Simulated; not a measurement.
The system is La.

```xyz
1
Lattice="-2.1238 2.1238 2.1238 2.1238 -2.1238 2.1238 2.1238 2.1238 -2.1238" Properties=species:S:1:pos:R:3 pbc="T T T"
La    0.0000    0.0000    0.0000
```

This isn't the form of La at room conditions, which is double hcp.

Base run:

- Program: an electronic-structure code
- Functional: LDA
- Potentials or basis: all-electron LAPW, scalar-relativistic
- Cutoff: 123 eV (chosen from the basis error)
- Basis error allowed: 0.001 eV/atom
- k mesh: 9 × 9 × 9
- Occupations: fermi-dirac, width 0.05 eV
- Spin: no spin polarisation

Its results: pressure -3.8 GPa.

Problem. The run is repeated on the same cell with these changes: functional from LDA to r2SCAN. What comes out?

Solution. Pressure -0.2 GPa.

Time and hardware: of two timed runs behind this, the shorter took 3.6 s of wall time and the longer 5.1 s, on 2 threads of AMD EPYC 7R43 (Zen 3). The hosts were shared with other jobs. The program was a development build.
